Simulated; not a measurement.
Sc5Ge3: field gradients at two levels of theory

Cell: a computed structure from the Materials Project (it need not be an observed phase), atoms as given.

```cif
data_Sc5Ge3
_symmetry_space_group_name_H-M 'P6_3/mcm'
_symmetry_Int_Tables_number 193
_cell_length_a 7.9430
_cell_length_b 7.9430
_cell_length_c 5.9124
_cell_angle_alpha 90.000
_cell_angle_beta 90.000
_cell_angle_gamma 120.000
loop_
_atom_site_label
_atom_site_type_symbol
_atom_site_symmetry_multiplicity
_atom_site_Wyckoff_symbol
_atom_site_fract_x
_atom_site_fract_y
_atom_site_fract_z
Sc1 Sc 4 d 0.3333 0.6667 0.0000
Sc5 Sc 6 g 0.2408 0.0000 0.2500
Ge Ge 6 g 0.6067 0.0000 0.2500
```

One atom of each set is listed.

First run. All values are calculated (DFT, PBE, plane waves and PAW, scalar-relativistic, 420 eV cutoff, Γ-centred 5×5×5 k-points, Fermi–Dirac smearing 0.05 eV), not measured.

```csv
site,V_zz (10²¹ V/m²),η
Sc1,-0.71,0.00
Sc5,-2.54,0.73
Ge,8.26,0.06
```

Second run. The same atoms and settings, except that the functional is r2SCAN, the cutoff is 500 eV and the mesh is 5×5×6.

Task: What does the second run give?

Result: 

```
site   V_zz     η  change of V_zz
 Sc1  -0.49  0.00           +0.22
 Sc5  -2.56  0.73           -0.02
  Ge   8.20  0.06           -0.06
```

The largest change of V_zz is on Sc1, from -0.71 to -0.49. In per cent, |V_zz| changes by +1 on Sc, -1 on Ge (all sites that start above 2).

Of two timed runs behind this (inputs of 16 atoms), the shorter took 49 s of wall time and the longer 2.1 min, on one thread of Intel Xeon Platinum 8259CL (Skylake/Cascade Lake). Launch command: `dft run input.yaml --threads 1 --pin off --max-ram 2560MiB --backend cpu --events-out ev --progress --plain --runs-dir out`. The hosts were shared, so the times are rough. The program was a development build.
